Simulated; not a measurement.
Crystal: CuPd (Skaergaardite).

```xyz
2
Lattice="2.9880 0.0000 0.0000 0.0000 2.9880 0.0000 0.0000 0.0000 2.9880" Properties=species:S:1:pos:R:3 pbc="T T T"
Pd    1.4940    1.4940    1.4940
Cu    0.0000    0.0000    0.0000
```

Base run:

```yaml
Program: an electronic-structure code
Functional: PBEsol
Potentials_or_basis: all-electron LAPW, scalar-relativistic
Cutoff: 296 eV (chosen from the basis error)
Basis_error_allowed: 0.001 eV/atom
k_mesh: 9 × 9 × 9
Occupations: gaussian, width 0.05 eV
Spin: no spin polarisation
```

Its results: band gap on the k mesh none (metal or under the smearing width); pressure -4.6 GPa.

**Question.** The run is repeated on the same cell with these changes: functional from PBEsol to RPBE. What comes out?

**Answer.** Band gap on the k mesh none (metal or under the smearing width); pressure 9.1 GPa.

RPBE binds less tightly than PBEsol, so the same cell stands under more pressure.

Wall time of the runs with 2 atoms in the input: RPBE single point, 13 s; PBEsol single point, 14 s. They ran on one thread of Intel Xeon at 2.7 GHz. This isn't a like-for-like benchmark. The hosts were shared, and the program was a development build.
